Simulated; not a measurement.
## MgO$_{2}$: one atom moved along a line

Method: DFT r2SCAN, scalar-relativistic, plane waves, PAW. Cutoff 500 eV, Γ-centred 6×6×6 k-points, Gaussian smearing of 0.05 eV. No spin polarisation. Energies are free energies at this smearing, counted from the undisturbed cell; pressure is positive in compression.

Reference structure (as given, not relaxed at this level; it stands at -5.4 GPa, and it needn't be the usual structure):

```
Mg O
1.0
    -3.20952   -1.85302    3.49398
     3.20952   -1.85302    3.49398
     0.00000    3.70604    3.49398
Mg O
4 8
Direct
  0.00000 0.00000 0.00000
  0.50000 0.50000 0.00000
  0.50000 0.00000 0.50000
  0.00000 0.50000 0.50000
  0.42879 0.42879 0.42879
  0.92879 0.92879 0.42879
  0.92879 0.42879 0.92879
  0.42879 0.92879 0.92879
  0.57121 0.57121 0.57121
  0.07121 0.07121 0.57121
  0.07121 0.57121 0.07121
  0.57121 0.07121 0.07121
```

Atom 5 (O) is moved by x along the Cartesian unit vector (0.000, 0.000, 1.000); the cell and all other atoms stay fixed.

```json
{"x (Å)": "-0.3000", "ΔE (meV/cell)": "799.9"}
{"x (Å)": "-0.2000", "ΔE (meV/cell)": "420.5"}
{"x (Å)": "-0.1000", "ΔE (meV/cell)": "131.5"}
{"x (Å)": "0.0000", "ΔE (meV/cell)": "0.0"}
{"x (Å)": "0.0500", "ΔE (meV/cell)": "24.6"}
{"x (Å)": "0.1000", "ΔE (meV/cell)": "133.2"}
{"x (Å)": "0.1500", "ΔE (meV/cell)": "349.5"}
{"x (Å)": "0.2000", "ΔE (meV/cell)": "702.7"}
{"x (Å)": "0.2500", "ΔE (meV/cell)": "1228.9"}
{"x (Å)": "0.3000", "ΔE (meV/cell)": "1973.9"}
```

Cost: 10 of the runs behind this (r2SCAN single point; inputs of 12 atoms) took 8.6 to 52 s of wall time each (median 9.1 s), on 1 to 2 threads of Intel Xeon 6975P-C (Granite Rapids) or Intel Xeon at 2.5 GHz (Skylake/Cascade Lake). Launch command of the longest: `dft run input.yaml --threads 1 --pin off --max-ram 2560MiB --backend cpu --events-out ev --progress --plain --runs-dir out`. The hosts were shared, and the program was a development build.
